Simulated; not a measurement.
WCl6 on a (100) slab of Al (Fm-3m (No. 225)), 4 planes, outer planes Al (top) and Al (bottom), 1 a cell of 71.4 Å², relaxed and still whole (its atoms last):

```
CELL_PARAMETERS angstrom
8.44864 0.00000 0.00000
0.00000 8.44864 0.00000
0.00000 0.00000 27.25579
ATOMIC_POSITIONS crystal
Al 0.16667 0.16667 0.29352
Al 0.16667 0.50000 0.29352
Al 0.16667 0.83333 0.29352
Al 0.50000 0.16667 0.29352
Al 0.50000 0.50000 0.29352
Al 0.50000 0.83333 0.29352
Al 0.83333 0.16667 0.29352
Al 0.83333 0.50000 0.29352
Al 0.83333 0.83333 0.29352
Al 0.33333 0.33333 0.36658
Al 0.33333 0.66667 0.36658
Al 0.33333 0.00000 0.36658
Al 0.66667 0.33333 0.36658
Al 0.66667 0.66667 0.36658
Al 0.66667 0.00000 0.36658
Al 0.00000 0.33333 0.36658
Al 0.00000 0.66667 0.36658
Al 0.00000 0.00000 0.36658
Al 0.50334 0.50001 0.44769
Al 0.50440 0.83199 0.45059
Al 0.50252 0.16429 0.44670
Al 0.83609 0.49833 0.44713
Al 0.83583 0.83153 0.44801
Al 0.83489 0.16348 0.44716
Al 0.17033 0.49964 0.44678
Al 0.17182 0.83218 0.44734
Al 0.16839 0.16601 0.44625
Al 0.67570 0.65942 0.52611
Al 0.66641 0.99454 0.53037
Al 0.66941 0.32530 0.52192
Al 0.00925 0.66444 0.52223
Al 0.00083 0.99730 0.52353
Al 0.00137 0.33224 0.52360
Al 0.34033 0.66781 0.52811
Al 0.33104 0.00782 0.52198
Al 0.33687 0.33667 0.52358
W 0.55039 0.78452 0.67154
Cl 0.33037 0.75601 0.61579
Cl 0.77099 0.82052 0.71868
Cl 0.70002 0.62387 0.61539
Cl 0.40079 0.95428 0.71784
Cl 0.47061 0.56264 0.71227
Cl 0.63012 0.00631 0.61998
```

Computed with an electronic-structure code, DFT PBE+D3(BJ), scalar-relativistic, plane waves, PAW. Cutoff 420 eV; k points 3×3×1 on the computed 43-atom cell (Γ-centred); Gaussian smearing, width 0.10 eV; no spin polarisation. A dipole correction removes the field between periodic images along c.

It binds with 1.79 eV a molecule against the clean slab and the free molecule (no zero-point or thermal terms); its shortest contact is Cl–Al 2.46 Å. Take first-order desorption with no barrier to adsorption, no reaction on the face and an assumed prefactor of 10^13 s⁻¹.

Question: How long does a molecule stay at 473 K?

Answer: τ = ν⁻¹·exp(E/k_BT) with k_BT = 0.0408 eV: E/k_BT = 43.9, so τ ≈ 1×10^6 s. It outlasts a purge of seconds.

Question: Where does its peak lie in a desorption experiment heated at 5 K/s?

Answer: The peak obeys E/(k_B·T_p²) = (ν/β)·exp(−E/k_BT_p). Solving gives T_p ≈ 662 K (E/k_BT_p = 31.4). An error of 0.1 eV in E moves it by about 37 K, and larger molecules have larger prefactors, which lowers it.

Question: Is this physisorption or chemisorption?

Answer: The tightest contact, Cl–Al 2.46 Å, is 1.10 times the sum of covalent radii, and deformation and lateral interaction add up to +0.31 eV. This is chemisorption.

The molecule may also break up before it leaves, which wasn't tried.

Wall-clock times, where recorded: PBE+D3(BJ) cell relaxation, 2.6 s on 2 threads; PBE+D3(BJ) single point (3 runs, 7 to 43 atoms), 11 to 47 s each on 4 threads; PBE+D3(BJ) relaxation (5 runs, 7 to 43 atoms), 20 s to 17 min each on 4 threads. They ran on various Arm Neoverse and Intel Xeon processors. Launch command of the longest: `dft run input.yaml --threads 4 --pin off --max-ram 10240MiB --backend cpu --events-out ev --progress --plain --runs-dir out`. This isn't a like-for-like benchmark. The hosts were shared with other jobs. The program was a development build.
